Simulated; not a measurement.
The calculation used DFT PBE, scalar-relativistic, plane waves, PAW. All cells share a 420 eV cutoff and Γ-centred k meshes spaced about 0.3 Å⁻¹ or finer (0.25 for metals, 2π included). No spin polarisation.

Relaxed structures of Rb2PtC2, with energies over the first row. Coordination counts C atoms around Pt and Rb (those within 1.25 times the shortest such distance or 1.15 times the sum of covalent radii; a plus sign parts nearer from farther groups).

```tsv
#	form	sites	V (Å³/atom)	coordination	ΔE (meV/atom)
1	Immm	Rb 4i; Pt 2a; C 4j	24.4	Rb 4+2, Pt 4	0
2	Immm	Rb 4j; Pt 2a; C 4h	24.1	Rb 2+4, Pt 4	13
```

A further structure, relaxed alike:

```cif
data_structure
_symmetry_space_group_name_H-M 'P-3m1'
_symmetry_Int_Tables_number 164
_cell_length_a 5.4724
_cell_length_b 5.4724
_cell_length_c 5.2369
_cell_angle_alpha 90.000
_cell_angle_beta 90.000
_cell_angle_gamma 120.000
_cell_volume 135.82
loop_
_atom_site_label
_atom_site_type_symbol
_atom_site_symmetry_multiplicity
_atom_site_Wyckoff_symbol
_atom_site_fract_x
_atom_site_fract_y
_atom_site_fract_z
_atom_site_occupancy
Rb1 Rb 2 d 0.33333 0.66667 0.77491 1
Pt1 Pt 1 b 0.00000 0.00000 0.50000 1
C1 C 2 c 0.00000 0.00000 0.87826 1
```

**Question.** Where does it fall in the ranking, and at what energy?

**Answer.** It is the lowest, 433 meV/atom below row 1, with space group P-3m1 (No. 164) and 27.2 Å³/atom. Counting C atoms around Pt and Rb, this cell has Rb 3+3, Pt 2 and row 1 has Rb 4+2, Pt 4. This cell and row 1 both hold C–C pairs. Rb is surrounded by 3 C at 3.21 Å, 3 Pt at 3.47 Å, 3 C at 3.64 Å and 3 Rb at 3.94 Å; Pt is surrounded by 2 C at 1.98 Å, 2 C at 3.26 Å and 6 Rb at 3.47 Å; around C lie 1 C at 1.28 Å, 1 Pt at 1.98 Å, 3 Rb at 3.21 Å, 1 Pt at 3.26 Å and 3 Rb at 3.64 Å.

Spin–orbit coupling, which can matter for Pt, is left out. With atoms moved at random, the further cell came back. Row 1 and row 2 had no clear such test and can be saddle points. The further cell has the structure into which a cell as deposited in COD relaxes. Some candidate types were left out of the draw beforehand, so a known form may be missing.

Wall times, where recorded: PBE cell relaxation (5 runs, 5 atoms), 27 s to 2.9 min each on one thread; PBE phonon run, 6.2 min on 3 threads. They ran on Arm Neoverse V1. Launch command of the longest: `dft run input.yaml --threads 3 --pin off --max-ram 7680MiB --backend cpu --events-out ev --progress --plain --runs-dir out`. The times give a sense of scale, and aren't a controlled comparison. The hosts were shared, and the program was a development build.
